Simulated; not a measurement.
# AlPt: restoring forces

Aim: deform AlPt (atom 2 (Pt) moved by (0.120, 0.000, 0.000) Å) and compute stress, forces and field gradients with LAPW, PAW and all-electron datasets made for the crystal.

Program: an electronic-structure code. Level of theory: DFT r²SCAN, scalar-relativistic. These are calculated values, not measurements.

## 1. The starting structure

It takes space group Pm-3m (No. 221, cubic). The conventional cell has a = 3.092 Å, b = 3.092 Å, c = 3.092 Å, α = 90.00°, β = 90.00°, γ = 90.00°. Al (site symmetry m-3m) has 8 Pt at 2.68 Å as nearest neighbours. Pt (site symmetry m-3m) has 8 Al at 2.68 Å as nearest neighbours.

Structure file:

```xyz
2
Lattice="3.0915 0.0000 0.0000 0.0000 3.0915 0.0000 0.0000 0.0000 3.0915" Properties=species:S:1:pos:R:3 pbc="T T T"
Al    0.0000    0.0000    0.0000
Pt    1.5458    1.5458    1.5458
```

Atoms are numbered in the order of the input: Al1, Pt2.

## 2. The deformed structure

Space group Pm-3m before, P4mm after.

## 3. All-electron LAPW

input.yaml

```yaml
crystal:
  lattice:
    - [3.091546, 0.0, 0.0]
    - [0.0, 3.091546, 0.0]
    - [0.0, 0.0, 3.091546]
  atoms:
    - { symbol: Al, position: [0.0, 0.0, 0.0] }
    - { symbol: Pt, position: [0.5388155311, 0.5, 0.5] }
kpoints:
  mp_grid: { grid: [11, 11, 11] }
scf:
  occupations: { method: fermi_dirac, width: 0.03 }
hamiltonian:
  xc: r2scan
  pseudopotentials: { kind: all_electron, lapw: { basis_error: 0.001 } }
output:
  forces: true
  stress: true
  eigenvalues: true
```

Standard output, cut to the lines that bear on the results:

```text
LAPW: plane waves up to 8.008 Å⁻¹, error target 1.0e-3 eV per atom; small_component_spin mean_spin; Al in spheres of 1.162 Å, 11 of its electrons in bands, Dirac shells []; Pt in spheres of 1.448 Å, 42 of its electrons in bands, Dirac shells []
[...]
Pseudopotentials: kind: all_electron
Pseudopotential: Al, LAPW, valence charge 11, Koelling and Harmon's equation, gaussian nucleus
Pseudopotential: Pt, LAPW, valence charge 42, Koelling and Harmon's equation, gaussian nucleus
Functional definition: r2SCAN
[...]
Crystal: 2 atoms, lattice volume = 29.548 Å³
Basis set: ecut = 244.31659767602744 eV, 251 PW (Γ), exchange–correlation at level 3
Bands: 32, of which v1, the nominal top of the filled ones, is band 27 counted from 1 (26 counted from 0)
Symmetry: 8 space group operations
Space group: P4mm (ITA 99), of the structure as read, at distance tolerance 3.1e-5 Å
k-points: 126 of 1331 (time reversal used)
[...]
SCF iter   1: F=—  HF=-507627.788519 eV  |F-HF|=—  |Δ(HF+E_count)|=         —  Δρ=2.45e-2  dr2=1.15e-1  dr2_τ=2.29e0  ethr=2.16e-4  ⟨swp⟩=3.0  Hψ=26168  notcnv=0
[...]
the basis was enlarged: its passes take 1.2 MiB over the memory plan, 1 of 1 planned eigensolver slots
[...]
SCF iter  10: F=-507627.635928 eV  HF=-507627.635928 eV  |F-HF|=4.19e-9  |Δ(HF+E_count)|=   1.87e-8  Δρ=9.17e-6  dr2=1.82e-8  dr2_τ=4.72e-8  ethr=4.24e-10  ⟨swp⟩=2.0  Hψ=11535  notcnv=0
[...]
SCF converged after 10 iterations
Free energy (F): -507627.635928 eV
[...]
E sigma→0 (E₀):  -507627.635082 eV
Entropy (-TS):   -0.001692 eV (-0.846 meV/atom)
Fermi energy:    20.688777 eV
[...]
--- Forces (eV/Å), atoms counted from 1 ---
  atom   1  Al     0.44746317     0.00000000     0.00000000
  atom   2  Pt    -0.44745999    -0.00000000     0.00000000
[...]
--- Stress (GPa, compression-positive) ---
       -3.996015      -0.000000       0.000000
       -0.000000      -3.555922       0.000000
        0.000000       0.000000      -3.555922
  P = ⅓ Tr σ = -3.7026 GPa (-37.026 kbar)
--- Band table (eV; the first three rows and the last of 126) ---
[...]
```

Wall time 61 s (1 thread, shared host).

This run gives: pressure -3.70 GPa; no gap; largest force 0.447 eV/Å.

## 4. Frozen-core PAW

Edit input.yaml of step 3 so:

```diff
@@ -14,3 +14,3 @@
   xc: r2scan
-  pseudopotentials: { kind: all_electron, lapw: { basis_error: 0.001 } }
+  pseudopotentials: { kind: paw }
 output:
@@ -19 +19,2 @@
   eigenvalues: true
+  efg: { contact_densities: true }
```

Standard output, cut to the lines that bear on the results:

```text
Pt: output.efg is read without spin–orbit coupling, which moves field gradients at and beside such atoms by some per cent and up to a factor of two; PAW files take it under magnetization.noncollinear and magnetization.spin_orbit
[...]
Pseudopotentials: kind: paw
Pseudopotential: Al, paw, valence charge 3, recommended cutoff 500 eV (meta_gga)
Pseudopotential: Pt, paw, valence charge 18, recommended cutoff 500 eV (meta_gga)
Functional definition: r2SCAN
[...]
Crystal: 2 atoms, lattice volume = 29.548 Å³
Basis set: ecut = 500 eV, 739 PW (Γ), exchange–correlation on 96×96×96 points (64 copies of the dense FFT grid, shifted against one another)
Bands: 15, of which v1, the nominal top of the filled ones, is band 11 counted from 1 (10 counted from 0)
Symmetry: 8 space group operations
Space group: P4mm (ITA 99), of the structure as read, at distance tolerance 3.1e-5 Å
[...]
--- Forces (eV/Å), atoms counted from 1 ---
  atom   1  Al     0.44544794     0.00000000     0.00000000
  atom   2  Pt    -0.44570121     0.00000000     0.00000000
[...]
--- Stress (GPa, compression-positive) ---
       -4.147864      -0.000000       0.000000
       -0.000000      -3.711181       0.000000
        0.000000       0.000000      -3.711181
  P = ⅓ Tr σ = -3.8567 GPa (-38.567 kbar)
--- PAW observables at the nuclei: V_zz in 10²¹ V/m², potentials from the cell's mean, atoms counted from 1 ---
  atom   1  Al V_zz =    +0.150327   η = 0.0000   by run symmetry: allowed
            electrostatic potential = -1238.914152 V   contact ρ = 10063.508788 e/Å³
  atom   2  Pt V_zz =    +0.051688   η = 0.0000   by run symmetry: allowed
            electrostatic potential = -16121.013515 V   contact ρ = 12079206.637145 e/Å³
--- Band table (eV; the first three rows and the last of 126) ---
  k-point 0: bands = ["-84.1849", "-37.8036", "-37.8036", "-37.7976", "4.6786", "10.9218", "10.9336", "14.0063", "14.0243", "14.0243", "20.9938", "20.9938", "21.0120", "26.2177", "26.2508"]
[...]
```

It took 13 s on 1 thread, shared host.

Read from it: pressure -3.86 GPa; no gap; largest force 0.446 eV/Å; Vzz Al1 0.15 (η = 0.00), Pt2 0.05 (η = 0.00) (10²¹ V/m²).

## 5. Datasets made for this crystal

Edit input.yaml of step 4 so:

```diff
@@ -14,3 +14,3 @@
   xc: r2scan
-  pseudopotentials: { kind: paw }
+  pseudopotentials: { kind: all_electron, datasets: crystal }
 output:
```

Standard output, cut to the lines that bear on the results:

```text
[...]
Pt: output.efg is read without spin–orbit coupling, which moves field gradients at and beside such atoms by some per cent and up to a factor of two; PAW files take it under magnetization.noncollinear and magnetization.spin_orbit
[...]
Pseudopotentials: kind: all_electron
Pseudopotential: Al, paw, valence charge 3, recommended cutoff 260 eV (normal), Koelling and Harmon's equation, gaussian nucleus
Pseudopotential: Pt, paw, valence charge 18, recommended cutoff 260 eV (normal), Koelling and Harmon's equation, gaussian nucleus
Functional definition: r2SCAN
[...]
Crystal: 2 atoms, lattice volume = 29.548 Å³
Basis set: ecut = 260 eV, 257 PW (Γ), exchange–correlation on 72×72×72 points (27 copies of the dense FFT grid, shifted against one another)
Bands: 15, of which v1, the nominal top of the filled ones, is band 11 counted from 1 (10 counted from 0)
Symmetry: 8 space group operations
[...]
--- Forces (eV/Å), atoms counted from 1 ---
  atom   1  Al     0.44699904     0.00000000     0.00000000
  atom   2  Pt    -0.44699371    -0.00000000     0.00000000
[...]
--- Stress (GPa, compression-positive) ---
       -3.991905      -0.000000       0.000000
       -0.000000      -3.552741       0.000000
        0.000000       0.000000      -3.552741
  P = ⅓ Tr σ = -3.6991 GPa (-36.991 kbar)
--- PAW observables at the nuclei: V_zz in 10²¹ V/m², potentials from the cell's mean, atoms counted from 1 ---
  atom   1  Al V_zz =    +0.153078   η = 0.0000   by run symmetry: allowed
            electrostatic potential = -1239.750324 V   contact ρ = 10067.101876 e/Å³
  atom   2  Pt V_zz =    +0.051834   η = 0.0000   by run symmetry: allowed
            electrostatic potential = -16120.869427 V   contact ρ = 12052483.301028 e/Å³
--- Band table (eV; the first three rows and the last of 126) ---
  k-point 0: bands = ["-80.3369", "-33.9523", "-33.9523", "-33.9467", "8.5112", "14.7654", "14.7770", "17.8516", "17.8694", "17.8694", "24.8334", "24.8334", "24.8526"]
[...]
```

It took 30 s on 1 thread, shared host.

This run gives: pressure -3.70 GPa; no gap; largest force 0.447 eV/Å; Vzz Al1 0.15 (η = 0.00), Pt2 0.05 (η = 0.00) (10²¹ V/m²).

## 6. Side by side

Stress (GPa, compression positive):

```
          method     xx     yy     zz    yz    xz    xy
            LAPW  -4.00  -3.56  -3.56  0.00  0.00  0.00
             PAW  -4.15  -3.71  -3.71  0.00  0.00  0.00
crystal datasets  -3.99  -3.55  -3.55  0.00  0.00  0.00
```

Forces (eV/Å):

```
atom  LAPW x  LAPW y  LAPW z   PAW x  PAW y  PAW z  crystal datasets x  crystal datasets y  crystal datasets z
 Al1   0.447   0.000   0.000   0.445  0.000  0.000               0.447               0.000               0.000
 Pt2  -0.447   0.000   0.000  -0.446  0.000  0.000              -0.447               0.000               0.000
```

```
          method  pressure (GPa)  largest force (eV/Å)  Vzz Al1 (10²¹ V/m²)  Vzz Pt2 (10²¹ V/m²)  SCF cycles, all passes  time
            LAPW           -3.70                 0.447                    –                    –                      10  61 s
             PAW           -3.86                 0.446                 0.15                 0.05                       6  13 s
crystal datasets           -3.70                 0.447                 0.15                 0.05                      11  30 s
```

## 7. Outcome

| quantity | value |
| --- | --- |
| pressure | LAPW -3.70, PAW -3.86, crystal datasets -3.70 GPa |
| largest shear or deviatoric stress (LAPW) | 0.29 GPa |
| force on Pt2 along the move | -0.447 eV/Å |

What this shows: The force on Pt2 points against the move, a stiffness of 3.73 eV/Å² with all periodic images moving together. No run of the undeformed cell stands beside it, so the pressure holds what the given cell had before the change. PAW: stress within 0.16 GPa of LAPW, forces within 2 meV/Å. Crystal datasets: stress within 0.01 GPa of LAPW, forces within 1 meV/Å. Spin-orbit coupling is left out, though the cell holds Pt; in elements this heavy it can shift bands and gaps by tenths of an eV.
